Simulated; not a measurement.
## SnO2 with Ta replacing Sn — gradients around a point defect

Defect: Ta replacing Sn, cell charge +1, 36 atoms; a supercell of SnO2 (rutile type, P4_2/mnm) built from a measured structure from the Crystallography Open Database (COD), with all atoms left at the host's positions.

Space group Pmmm (No. 47); a = 6.7005, b = 6.7005, c = 9.5595 Å.

```csv
site,Wyckoff,site symmetry,x,y,z
Ta,1a,mmm,0.0000,0.0000,0.0000
Sn2,2q,mm2,0.0000,0.0000,0.3333
Sn4,1f,mmm,0.5000,0.5000,0.0000
Sn5,2t,mm2,0.5000,0.5000,0.3333
Sn7,2s,mm2,0.5000,0.0000,0.1667
Sn8,1d,mmm,0.5000,0.0000,0.5000
Sn10,2r,mm2,0.0000,0.5000,0.1667
Sn11,1g,mmm,0.0000,0.5000,0.5000
O13,2i,2mm,0.3071,0.0000,0.0000
O14,4w,.m.,0.3071,0.0000,0.3333
O16,2k,2mm,0.8071,0.5000,0.0000
O17,4x,.m.,0.8071,0.5000,0.3333
O19,4v,m..,0.5000,0.3071,0.1667
O20,2p,m2m,0.5000,0.3071,0.5000
O22,4u,m..,0.0000,0.8071,0.1667
O23,2n,m2m,0.0000,0.8071,0.5000
```

One atom of each set is listed.

All values are calculated (DFT, PBE, plane waves and PAW, scalar-relativistic, 420 eV cutoff, Γ-centred 3×3×2 k-points, Fermi–Dirac smearing 0.01 eV, cell charge +1), not measured.

V_zz is the principal component of the electric field gradient with the largest magnitude, η = (V_xx − V_yy)/V_zz and C_Q = eQV_zz/h.

Moments used: Q(181Ta) = 3170 mb; Q(17O) = -25.58 mb. A dash for C_Q marks nuclei without such a moment.

The last gradient column comes from a run on the pure host: its own cell of 6 atoms at the same lattice, PBE, 7×7×10 k-points, atoms as given. Small differences can come from the two k-meshes. The host run has forces up to 0.3 eV/Å, so its positions are off equilibrium and its gradients hang on them. Its pressure is 11 GPa.

Q: List the sites by distance from the defect with their parameters.

A: The run is not spin-polarised.

| site | atoms alike | distance (Å) | to the next image (Å) | V_zz (10²¹ V/m²) | η | C_Q (MHz) | V_zz (η) in the pure host |
| --- | --- | --- | --- | --- | --- | --- | --- |
| Ta | 1 | 0.00 | 6.70 | 21.7 | 0.66 | 1660 | Sn -5.62 (0.90) |
| O22 | 4 | 2.05 | 5.64 | -6.47 | 0.66 | 4.00 | -10.50 (0.10) |
| O13 | 2 | 2.06 | 4.64 | -7.14 | 0.25 | 4.41 | -10.50 (0.10) |
| Sn2 | 2 | 3.19 | 6.37 | 5.16 | 0.39 | – | -5.62 (0.90) |
| O16 | 2 | 3.59 | 3.59 | -10.26 | 0.07 | 6.35 | -10.50 (0.10) |
| Sn7 | 2 | 3.71 | 3.71 | 6.06 | 0.45 | – | -5.62 (0.90) |
| Sn10 | 2 | 3.71 | 3.71 | -7.86 | 0.14 | – | -5.62 (0.90) |
| O14 | 4 | 3.79 | 5.63 | -10.92 | 0.15 | 6.76 | -10.50 (0.10) |
| O19 | 4 | 4.24 | 4.24 | -10.48 | 0.17 | 6.48 | -10.50 (0.10) |
| Sn8 | 1 | 5.84 | 5.84 | 6.09 | 0.58 | – | -5.62 (0.90) |
| O20 | 2 | 6.19 | 6.19 | -10.72 | 0.12 | 6.63 | -10.50 (0.10) |

The nearest sites are listed, then the nearest (where missing) and the farthest of each element: 11 of 16 sites, with |V_zz| up to 10.77 on the others.

Against the pure host, among the host's own atoms, the gradient tensor moves most on Sn10 at 3.71 Å, by 4.20 along its most changed direction (V_zz from -5.62 to -7.86); on O20, the farthest listed (6.19 Å), it moves by 0.24. On Sn2, Sn7 and Sn8 the largest value lies along another axis than in the host, so the two V_zz can't be compared directly.

The impurity has 6 O at 2.05–2.06 Å.

The defect repeats with the cell of 36 atoms, so it feels its images. O16, Sn7, Sn10, O19, Sn8 and O20 lie about as near to a second image as to the first, so V_zz and η there (zeros too) aren't those beside a lone defect. A uniform background compensates the cell's charge. Without spin–orbit coupling the gradients at and beside Ta can be off by some per cent, at some sites by more. The cell keeps the host's lattice, and with the defect in it the PBE pressure is 10 GPa (in a charged cell this depends on the convention for the mean potential). The neighbours have not yet relaxed around the defect (largest force 2.1 eV/Å), and relaxing can change the values around it severalfold.

Of two timed runs behind this (inputs of 6 to 36 atoms), the shorter took 20 s of wall time and the longer 92 s, on one thread of Arm Neoverse N1 or Arm Neoverse V1. Launch command: `dft run input.yaml --threads 1 --pin off --max-ram 3072MiB --backend cpu --events-out ev --progress --plain --runs-dir out`. The machines were shared with other jobs. The program was a development build.
